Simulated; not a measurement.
# SiRu (Pm-3m) in the unnamed code: further runs

The runs below take SiRu through single point, with PBEsol, HSE06, PBE0.

All numbers are computed with the unnamed code; they aren't measurements. Logs are shortened: lines on timing, memory, paths and dates and some standing lists are left out, and cuts for length are marked.

## Step 1: The structure

It takes space group Pm-3m (No. 221, cubic). Conventional cell: a = 2.916 Å, b = 2.916 Å, c = 2.916 Å, α = 90.00°, β = 90.00°, γ = 90.00°. Ru (site symmetry m-3m) is surrounded by 8 Si at 2.53 Å. Si (site symmetry m-3m) has 8 Ru at 2.53 Å as nearest neighbours.

The cell comes from a database or a generator and needn't be the stable form of this composition.

## Step 2: Single point, PBEsol

Contents of input.yaml:

```yaml
crystal:
  lattice:
    - [2.91612407, 0.0, 0.0]
    - [0.0, 2.91612407, 0.0]
    - [0.0, 0.0, 2.91612407]
  atoms:
    - { symbol: Ru, position: [0.0, 0.0, 0.0] }
    - { symbol: Si, position: [0.5, 0.5, 0.5] }
kpoints:
  mp_grid: { grid: [6, 6, 6] }
scf:
  occupations: { method: fermi_dirac, width: 0.05 }
hamiltonian:
  xc: pbesol
  pseudopotentials: { kind: all_electron, datasets: crystal }
output:
  forces: true
  stress: true
  eigenvalues: true
  elf: true
  volumetric_format: npy
```

Potentials or basis: all-electron PAW datasets made for the crystal.

Command:

```
$ dft run input.yaml --threads 2 --pin off --max-ram 8192MiB --backend cpu --events-out ev --progress --plain --runs-dir out
```

Log:

```text
Warning: RAYON_NUM_THREADS=2 ignored (pool sized by the plan → 2); use --threads N
hamiltonian.pseudopotentials.datasets: crystal makes datasets for this crystal and solves the spheres of its atoms anew in each pass: cutoff 280.0 eV, the density's 1120.0 eV; for an error of 0.50 meV an atom under PBE, 1.0 meV for the cell; an energy difference from a run of another recipe may be off by several times the error for the cell, under r2SCAN by more, where some 0.1 meV an atom stays at smaller errors; Si in spheres of 1.148 Å, 4 of its electrons in bands, 8 on its site; Ru in spheres of 1.376 Å, 8 of its electrons in bands, 8 on its site; only band paths and densities of states list, in semicore columns, the levels of the semicore shells that are solved separately: 2s of Si, 2p of Si, 4s of Ru, 4p of Ru
band count auto-derived: 11 (N_el = 12.0; filled up to band 6; 10 by the electrons, moments and atoms)
Engine: dft, x86_64-unknown-linux-gnu
Pseudopotentials: kind: all_electron
Pseudopotential: Ru, paw, valence charge 16, recommended cutoff 280 eV (normal), crystal/all_electron/pbesol/scalar/gaussian/Ru, Koelling and Harmon's equation, gaussian nucleus
Pseudopotential: Si, paw, valence charge 12, recommended cutoff 280 eV (normal), crystal/all_electron/pbesol/scalar/gaussian/Si, Koelling and Harmon's equation, gaussian nucleus
Functional definition: PBEsol
  exchange = pbesol_x
  correlation = pbesol_c
Crystal: 2 atoms, lattice volume = 24.798 Å³
Basis set: ecut = 280 eV, 251 PW (Γ), exchange–correlation on 32×32×32 points (8 copies of the dense FFT grid, shifted against one another)
Bands: 11, of which v1, the nominal top of the filled ones, is band 6 counted from 1 (5 counted from 0)
Symmetry: 48 space group operations
Space group: Pm-3m (ITA 221), of the structure as read, at distance tolerance 2.9e-5 Å
k-points: 20 of 216
Non-local potential: Ru, projectors of the file, l = 0: 1, l = 1: 1, l = 2: 2
Non-local potential: Si, projectors of the file, l = 0: 1, l = 1: 1
PAW form: soft (Blöchl's): semilocal exchange-correlation on the pseudo side does not see the compensation charge
PAW one-centre angular grid: Ru, 590 points (default); XC on its mesh's 1879 points in the sphere
PAW one-centre angular grid: Si, 110 points (default); XC on its mesh's 1941 points in the sphere
Initial density: superposition of atomic densities (neutral atoms: chi_scale 0, normalization atom)
Initial wavefunctions: pseudopotential atomic-orbital guess
Functional: x = pbesol(κ = 0.804, μ = 0.12345679012345678), c = pbesol(β = 0.046)
iter 1 solved again at ethr=2.80e-2 eV; its pass at ethr=1.00e-1 eV (dr2=3.36e0 eV) is discarded
SCF iter   1: F=—  HF=-131113.261496 eV  |F-HF|=—  |Δ(HF+E_count)|=         —  Δρ=1.26e-1  dr2=4.28e0  ethr=2.80e-2  ⟨swp⟩=2.6  Hψ=1358  notcnv=0
preconditioner: auto → none  [metal: Δε(μ)=0.118 eV  Ē_g=10.101 eV  σ=0.050 eV  W_gap=0.47  n_scr=6 (ndim 8)  ℏωp=25.8 eV  f_vac=0.000  D(μ)=0.70/eV (n_scr^D=6)  sad-step TF]
SCF iter   2: F=—  HF=-131112.559447 eV  |F-HF|=—  |Δ(HF+E_count)|=   7.02e-1  Δρ=4.31e-2  dr2=4.17e-1  ethr=2.80e-2  ⟨swp⟩=2.5  Hψ=449  notcnv=0
iter 3 solved again at ethr=1.21e-4 eV; its pass at ethr=3.48e-3 eV (dr2=1.45e-2 eV) is discarded
SCF iter   3: F=—  HF=-131112.407230 eV  |F-HF|=—  |Δ(HF+E_count)|=   1.52e-1  Δρ=8.11e-3  dr2=1.56e-2  ethr=1.21e-4  ⟨swp⟩=2.5  Hψ=1082  notcnv=0
SCF iter   4: F=—  HF=-131112.422636 eV  |F-HF|=—  |Δ(HF+E_count)|=   1.54e-2  Δρ=6.58e-3  dr2=1.35e-2  ethr=1.21e-4  ⟨swp⟩=3.0  Hψ=501  notcnv=0
SCF iter   5: F=—  HF=-131112.423012 eV  |F-HF|=—  |Δ(HF+E_count)|=   3.75e-4  Δρ=3.93e-3  dr2=5.21e-3  ethr=1.12e-4  ⟨swp⟩=3.0  Hψ=529  notcnv=0
SCF iter   6: F=—  HF=-131112.422877 eV  |F-HF|=—  |Δ(HF+E_count)|=   1.35e-4  Δρ=1.23e-3  dr2=5.23e-4  ethr=4.34e-5  ⟨swp⟩=2.0  Hψ=350  notcnv=0
SCF iter   7: F=—  HF=-131112.422795 eV  |F-HF|=—  |Δ(HF+E_count)|=   8.14e-5  Δρ=3.41e-4  dr2=3.62e-5  ethr=4.36e-6  ⟨swp⟩=2.0  Hψ=531  notcnv=0
SCF iter   8: F=—  HF=-131112.422791 eV  |F-HF|=—  |Δ(HF+E_count)|=   4.62e-6  Δρ=7.71e-5  dr2=1.98e-6  ethr=3.02e-7  ⟨swp⟩=2.0  Hψ=349  notcnv=0
SCF iter   9: F=-131112.422790 eV  HF=-131112.422790 eV  |F-HF|=2.57e-8  |Δ(HF+E_count)|=   6.32e-7  Δρ=1.11e-5  dr2=3.37e-8  ethr=1.65e-8  ⟨swp⟩=2.8  Hψ=378  notcnv=0
SCF 1 converged in 9 iterations: F = -131112.422792 eV  dr2 = 3.37e-8
  Residual-converged pass: ⟨swp⟩=4.0  Hψ=525  notcnv=0  max |occ|·‖R‖ = 5.3e-6 eV (tolerance 5.3e-6 eV)  dr2=3.21e-8  dr2_onsite=1.51e-8  max |Δocc| = 8.5e-10
SCF converged after 9 iterations
Free energy (F): -131112.422792 eV
Harris-Foulkes:  -131112.422792 eV  (|F-HF|=2.57e-8)
Internal energy: -131112.417780 eV  (E = F + TS)
E sigma→0 (E₀):  -131112.420286 eV
Entropy (-TS):   -0.005013 eV (-2.506 meV/atom)
Past the cutoff: the bands carry plane waves up to 1.75 times it, of which those up to 1.5 times it add -0.000251 eV an atom, each by itself; the spheres take 0.000124 eV an atom off the energy for waves past 1.75 times it
By the cutoff:   a pressure is off by up to 0.008 GPa (1.2 times the spheres' own share and the shells' term, over an atom's volume, and 0.004 GPa: a bound that held against runs at twice the plane waves)
Past the cutoffs: a stress includes 0.0092 GPa for waves and charges beyond them, in addition to the slope of what the spheres take
In the spheres:  the bands' charges fall short by 1.0e-6 e at most (sound up to 1e-3), those of shells solved beside the bands by 1.1e-6 e (sound up to 5e-4)
Fermi energy:    22.215950 eV
--- Per-component energies (eV) ---
  E_band       = 205.181060
  E_kinetic    = 180.845543
  E_local      = -1376.406105  (includes V_loc(G=0)·N_el)
  E_nonlocal   = 122.024399
  E_hartree    = 772.585927
  E_xc         = -123.299195
  E_vxc        = -140.847995  (∫ρ·V_xc dr)
  E_paw        = -134148.196137  (= ΣΔE_a)
  E_vpaw       = -7148.026126  (= ΣTr[D̂ρ^β])
  E_ewald      = -3562.383938
  E_smearing   = -0.005013  (= −TS)
  E_closure    = 7022.411726  (closes the sum)
  Σ components = -131112.422792   (vs F -131112.422792, Δ=0.00e0)
  The terms above E_closure are by the made datasets' own strengths, without shells solved beside the bands.
--- Forces (eV/Å), atoms counted from 1 ---
  atom   1  Ru    -0.00000000     0.00000000    -0.00000000
  atom   2  Si     0.00000000    -0.00000000     0.00000000
  max |Σ_I F_I| component: 2.06e-29 eV/Å
--- Stress (GPa, compression-positive) ---
       -1.159793       0.000000       0.000000
        0.000000      -1.159793       0.000000
        0.000000       0.000000      -1.159793
  P = ⅓ Tr σ = -1.1598 GPa (-11.598 kbar)
  It holds what live shells' own plane waves past their cutoff add
--- Band table (eV; the first three rows and the last of 20) ---
  k-point 0: bands = ["8.5503", "16.5449", "16.5449", "20.8187", "20.8187", "20.8187", "24.4040", "24.4040", "24.4040"]
  k-point 1: bands = ["9.0864", "16.5038", "16.7584", "19.9333", "19.9333", "20.8996", "22.9934", "25.6857", "25.6857"]
  k-point 2: bands = ["10.5787", "15.3110", "17.2427", "18.8122", "18.8122", "21.0676", "22.3906", "28.0431", "28.0848"]
  k-point 19: bands = ["14.6167", "14.6167", "14.6167", "18.5912", "22.4884", "22.4884", "24.5138", "24.5138", "24.5138"]
```

It took 5.8 s on 2 threads of Intel Xeon at 2.50GHz (Skylake/Cascade Lake), shared host; peak memory 0.41 GiB.

What came out:

```yaml
Free_energy: -131112.4228 eV
Pressure: -1.2 GPa
Band_gap_on_the_k_mesh: none (metal or under the smearing width)
```

Levels at points of the mesh, in eV from the Fermi level:
| k point | band 4 | band 5 | band 6 | band 7 | band 8 | band 9 |
| --- | --- | --- | --- | --- | --- | --- |
| (0.00, 0.00, 0.00) | -1.40 | -1.40 | -1.40 | 2.19 | 2.19 | 2.19 |
| (0.00, 0.00, -0.50) | -3.83 | -3.83 | -1.06 | 0.67 | 4.96 | 8.46 |
| (0.00, -0.50, -0.50) | -4.72 | -2.99 | -2.99 | 0.16 | 2.86 | 3.95 |
| (-0.50, -0.50, -0.50) | -3.62 | 0.27 | 0.27 | 2.30 | 2.30 | 2.30 |

Caveat: the k mesh is thin for a metal, which can move the energy by tens of meV per atom.

## Step 3: Single point, HSE06

input.yaml: that of step 2 with these lines changed.

```diff
@@ -13,3 +13,3 @@
 hamiltonian:
-  xc: pbesol
+  xc: hse06
   pseudopotentials: { kind: all_electron, datasets: crystal }
@@ -18,4 +18 @@
   stress: true
-  eigenvalues: true
-  elf: true
-  volumetric_format: npy
```

Potentials or basis: all-electron PAW datasets made for the crystal.

Command:

```
$ dft run input.yaml --threads 2 --pin off --max-ram 8192MiB --backend cpu --events-out ev --progress --plain --runs-dir out
```

Log:

```text
Warning: RAYON_NUM_THREADS=2 ignored (pool sized by the plan → 2); use --threads N
hamiltonian.pseudopotentials.datasets: crystal makes datasets for this crystal and solves the spheres of its atoms anew in each pass: cutoff 290.0 eV, the density's 1160.0 eV;, for an error of 0.50 meV an atom under PBE, 1.0 meV for the cell; an energy difference from a run of another recipe may be off by several times the error for the cell, under r2SCAN by more, where some 0.1 meV an atom stays at smaller errors; Si in spheres of 1.148 Å, 4 of its electrons in bands; Ru in spheres of 1.376 Å, 16 of its electrons in bands
band count auto-derived: 15 (N_el = 20.0; filled up to band 10; 14 by the electrons, moments and atoms)
[... 2 set-up lines as earlier in the session ...]
Pseudopotential: Ru, paw, valence charge 16, recommended cutoff 290 eV (normal), crystal/all_electron/pbe/scalar/gaussian/Ru, Koelling and Harmon's equation, gaussian nucleus
Pseudopotential: Si, paw, valence charge 4, recommended cutoff 290 eV (normal), crystal/all_electron/pbe/scalar/gaussian/Si, Koelling and Harmon's equation, gaussian nucleus
Functional definition: HSE06
  parameter a = 0.25
  parameter omega = 0.11/bohr
  exchange = pbe_x - a*pbe_x_sr(omega) + a*exact_x_sr(omega)
  correlation = pbe_c
Crystal: 2 atoms, lattice volume = 24.798 Å³
Basis set: ecut = 290 eV, 257 PW (Γ), exchange–correlation on 36×36×36 points (8 copies of the dense FFT grid, shifted against one another)
Bands: 15, of which v1, the nominal top of the filled ones, is band 10 counted from 1 (9 counted from 0)
[... 2 set-up lines as earlier in the session ...]
k-points: 20 of 216
Non-local potential: Ru, projectors of the file, l = 0: 2, l = 1: 2, l = 2: 2
[... 6 set-up lines as earlier in the session ...]
Functional: x = pbe(κ = 0.804, μ = 0.2195149727645171) + 0.25 (exact − pbe) at short range (hse, ω = 0.20786987370883472 Å⁻¹), c = pbe(β = 0.06672455060314922); HSE06 as pw.x's `hse` composes it (authors' and Libxc's form: `xc: wpbeh`)
iter 1 solved again at ethr=1.52e-2 eV; its pass at ethr=1.00e-1 eV (dr2=3.04e0 eV) is discarded
SCF iter   1: F=—  HF=-131189.450661 eV  |F-HF|=—  |Δ(HF+E_count)|=         —  Δρ=1.17e-1  dr2=3.85e0  ethr=1.52e-2  ⟨swp⟩=2.2  Hψ=1630  notcnv=0
preconditioner: auto → none  [metal: Δε(μ)=0.059 eV  Ē_g=10.125 eV  σ=0.050 eV  W_gap=0.27  n_scr=6 (ndim 8)  ℏωp=25.8 eV  f_vac=0.005  D(μ)=0.83/eV (n_scr^D=6)  sad-step TF]
SCF iter   2: F=—  HF=-131188.770714 eV  |F-HF|=—  |Δ(HF+E_count)|=   6.80e-1  Δρ=4.13e-2  dr2=3.93e-1  ethr=1.52e-2  ⟨swp⟩=2.1  Hψ=602  notcnv=0
iter 3 solved again at ethr=7.25e-5 eV; its pass at ethr=1.97e-3 eV (dr2=1.45e-2 eV) is discarded
SCF iter   3: F=—  HF=-131188.657662 eV  |F-HF|=—  |Δ(HF+E_count)|=   1.13e-1  Δρ=9.45e-3  dr2=1.56e-2  ethr=7.25e-5  ⟨swp⟩=2.2  Hψ=1387  notcnv=0
SCF iter   4: F=—  HF=-131188.703527 eV  |F-HF|=—  |Δ(HF+E_count)|=   4.59e-2  Δρ=8.46e-3  dr2=1.97e-2  ethr=7.25e-5  ⟨swp⟩=3.0  Hψ=699  notcnv=0
SCF iter   5: F=—  HF=-131188.709541 eV  |F-HF|=—  |Δ(HF+E_count)|=   6.01e-3  Δρ=1.64e-3  dr2=9.24e-4  ethr=7.25e-5  ⟨swp⟩=3.0  Hψ=634  notcnv=0
SCF iter   6: F=—  HF=-131188.709938 eV  |F-HF|=—  |Δ(HF+E_count)|=   3.97e-4  Δρ=6.50e-4  dr2=1.20e-4  ethr=4.62e-6  ⟨swp⟩=3.0  Hψ=551  notcnv=0
SCF iter   7: F=—  HF=-131188.656580 eV  |F-HF|=—  |Δ(HF+E_count)|=         —  Δρ=7.01e-3  dr2=1.27e-2  ethr=5.98e-7  ⟨swp⟩=4.0  Hψ=1224  notcnv=0
SCF iter   8: F=—  HF=-131188.648379 eV  |F-HF|=—  |Δ(HF+E_count)|=   8.20e-3  Δρ=1.60e-3  dr2=1.83e-4  ethr=5.98e-7  ⟨swp⟩=4.0  Hψ=962  notcnv=0
SCF iter   9: F=—  HF=-131188.648332 eV  |F-HF|=—  |Δ(HF+E_count)|=   4.62e-5  Δρ=1.34e-3  dr2=6.13e-4  ethr=5.98e-7  ⟨swp⟩=3.2  Hψ=759  notcnv=0
SCF iter  10: F=—  HF=-131188.648245 eV  |F-HF|=—  |Δ(HF+E_count)|=   8.78e-5  Δρ=8.04e-4  dr2=2.11e-4  ethr=5.98e-7  ⟨swp⟩=3.0  Hψ=965  notcnv=0
SCF iter  11: F=—  HF=-131188.648632 eV  |F-HF|=—  |Δ(HF+E_count)|=   3.88e-4  Δρ=3.34e-4  dr2=2.37e-5  ethr=5.98e-7  ⟨swp⟩=2.0  Hψ=736  notcnv=0
SCF iter  12: F=—  HF=-131188.648634 eV  |F-HF|=—  |Δ(HF+E_count)|=   1.23e-6  Δρ=8.00e-5  dr2=1.58e-6  ethr=1.19e-7  ⟨swp⟩=2.1  Hψ=523  notcnv=0
SCF iter  13: F=—  HF=-131188.648634 eV  |F-HF|=—  |Δ(HF+E_count)|=   1.93e-7  Δρ=1.60e-5  dr2=5.89e-8  ethr=7.91e-9  ⟨swp⟩=3.0  Hψ=540  notcnv=0
SCF iter  14: F=-131188.648634 eV  HF=-131188.648634 eV  |F-HF|=1.11e-9  |Δ(HF+E_count)|=   8.75e-8  Δρ=2.76e-6  dr2=1.70e-9  ethr=2.94e-10  ⟨swp⟩=3.0  Hψ=571  notcnv=0
SCF 1 converged in 14 iterations: F = -131188.648637 eV  dr2 = 1.70e-9
  Residual-converged pass: ⟨swp⟩=3.0  Hψ=557  notcnv=0  max |occ|·‖R‖ = 5.3e-6 eV (tolerance 5.3e-6 eV)  dr2=2.32e-9  dr2_onsite=1.08e-9  max |Δocc| = 2.7e-9
hybrid outer 1: dexx = +2.101e-11 eV
hybrid SCF converged: 1 outer / 14 inner (+0 warm-up), last move |dexx| = 2.10e-11 eV
Stability not checked: this state was not tested for a lower state beside it, because the functional holds exact exchange (a hybrid, or Hartree-Fock), whose exchange loop this test does not read (fock_operator; see scf.lower_state_search)
Free energy (F): -131188.648637 eV
Harris-Foulkes:  -131188.648637 eV  (|F-HF|=1.11e-9)
Internal energy: -131188.645099 eV  (E = F + TS)
E sigma→0 (E₀):  -131188.646868 eV
Entropy (-TS):   -0.003538 eV (-1.769 meV/atom)
Past the cutoff: the bands carry plane waves up to 1.75 times it, of which those up to 1.5 times it add -0.000263 eV an atom, each by itself; the spheres take 0.000238 eV an atom off the energy for waves past 1.75 times it
Past the cutoffs: a stress includes 0.0026 GPa for waves and charges beyond them, in addition to the slope of what the spheres take
In the spheres:  the bands' charges fall short by 6.9e-5 e at most (sound up to 1e-3)
Fermi energy:    22.108208 eV
--- Per-component energies (eV) ---
  E_band       = -61.593503
  E_kinetic    = 242.210918
  E_local      = -1084.706162  (includes V_loc(G=0)·N_el)
  E_nonlocal   = 130.484679
  E_hartree    = 612.912405
  E_xc         = -90.329494
  E_vxc        = -114.191937  (∫ρ·V_xc dr)
  E_exx        = -61.340345  (= α·E_x^exact, valence–valence)
  E_paw        = -132067.737112  (= ΣΔE_a)
  E_vpaw       = -3627.242456  (= ΣTr[D̂ρ^β])
  E_ewald      = -2158.849359
  E_smearing   = -0.003538  (= −TS)
  E_closure    = 3288.709372  (closes the sum)
  Σ components = -131188.648637   (vs F -131188.648637, Δ=0.00e0)
  The terms above E_closure are by the made datasets' own strengths, without shells solved beside the bands.
--- Forces (eV/Å), atoms counted from 1 ---
  atom   1  Ru    -0.00000000     0.00000000     0.00000000
  atom   2  Si    -0.00000000    -0.00000000    -0.00000000
  max |Σ_I F_I| component: 8.23e-17 eV/Å
--- Stress (GPa, compression-positive) ---
       -3.476484       0.000000       0.000000
        0.000000      -3.476484       0.000000
        0.000000       0.000000      -3.476484
  P = ⅓ Tr σ = -3.4765 GPa (-34.765 kbar)
--- Band table (eV; the first three rows and the last of 20) ---
  k-point 0: bands = ["-55.6887", "-24.2043", "-24.2043", "-24.2043", "6.9497", "15.8465", "15.8465", "20.2012", "20.2012", "20.2012", "24.8264", "24.8264"]
  k-point 1: bands = ["-55.6822", "-24.2890", "-24.1981", "-24.1981", "7.5458", "15.7931", "16.0765", "19.2535", "19.2535", "20.2811", "23.3846", "26.2048"]
  k-point 2: bands = ["-55.6693", "-24.4558", "-24.1853", "-24.1853", "9.2072", "14.4621", "16.6006", "18.0086", "18.0086", "20.4480", "22.8733", "28.6938"]
  k-point 19: bands = ["-55.6123", "-24.4717", "-24.4717", "-24.4717", "13.4777", "13.4777", "13.4777", "18.2788", "22.8758", "22.8758", "24.7530", "24.7530"]
```

It took 4.5 min on 2 threads of Intel Xeon at 2.50GHz (Skylake/Cascade Lake), shared host; peak memory 0.79 GiB.

Results:

- Free energy: -131188.6486 eV
- Pressure: -3.5 GPa
- Band gap on the k mesh: none (metal or under the smearing width)

Caveat: the k mesh is thin for a metal, which can move the energy by tens of meV per atom.

## Step 4: Single point, PBE0

input.yaml: that of step 3 with these lines changed.

```diff
@@ -13,3 +13,3 @@
 hamiltonian:
-  xc: hse06
+  xc: pbe0
   pseudopotentials: { kind: all_electron, datasets: crystal }
```

Command:

```
$ dft run input.yaml --threads 2 --pin off --max-ram 8192MiB --backend cpu --events-out ev --progress --plain --runs-dir out
```

It took 4.5 min on 2 threads of Intel Xeon at 2.50GHz (Skylake/Cascade Lake), shared host; peak memory 0.81 GiB.

The run converged. Its results:

```yaml
Free_energy: -131188.3332 eV
Pressure: -3.6 GPa
Band_gap_on_the_k_mesh: none (metal or under the smearing width)
```

Levels at points of the mesh, in eV from the Fermi level:
| k point | band 8 | band 9 | band 10 | band 11 | band 12 |
| --- | --- | --- | --- | --- | --- |
| (0.00, 0.00, 0.00) | -2.17 | -2.17 | -2.17 | 3.17 | 3.17 |
| (0.00, 0.00, -0.50) | -4.87 | -4.87 | -1.85 | 1.91 | 6.07 |
| (0.00, -0.50, -0.50) | -5.51 | -3.96 | -3.96 | 1.25 | 3.88 |
| (-0.50, -0.50, -0.50) | -4.15 | 1.16 | 1.16 | 3.06 | 3.06 |

Caveat: the k mesh is thin for a metal, which can move the energy by tens of meV per atom; the program warned that the printed levels may be off, so bands, gaps and densities of states are rough.

## Step 5: For comparison

An earlier run on the cell as given: functional PBEsol; potentials or basis all-electron LAPW, scalar-relativistic; cutoff 250 eV (chosen from the basis error); basis error allowed 0.001 eV/atom; k mesh 9 × 9 × 9; occupations fermi-dirac, width 0.05 eV; no spin polarisation.

* Pressure: -1.4 GPa
* Band gap on the k mesh: none (metal or under the smearing width)

## Step 6: Overview

```tsv
level	potentials or basis	k mesh	cutoff (eV)	basis error allowed	gap on the mesh (eV)	pressure (GPa)
PBEsol	all-electron PAW datasets made for the crystal	6 × 6 × 6	280	-	none	-1.2
HSE06	all-electron PAW datasets made for the crystal	6 × 6 × 6	290	-	none	-3.5
PBE0	all-electron PAW datasets made for the crystal	6 × 6 × 6	290	-	none	-3.6
PBEsol	all-electron LAPW, scalar-relativistic	9 × 9 × 9	250	0.001 eV/atom	none	-1.4
```

Alike in all rows: task single point; no spin polarisation; cell as given; smearing fermi-dirac 0.05 eV.

Caveats: the k mesh is thin for a metal, which can move the energy by tens of meV per atom (some runs); the program warned that the printed levels may be off, so bands, gaps and densities of states are rough (some runs).

Compare energies only between runs with the same functional and basis.
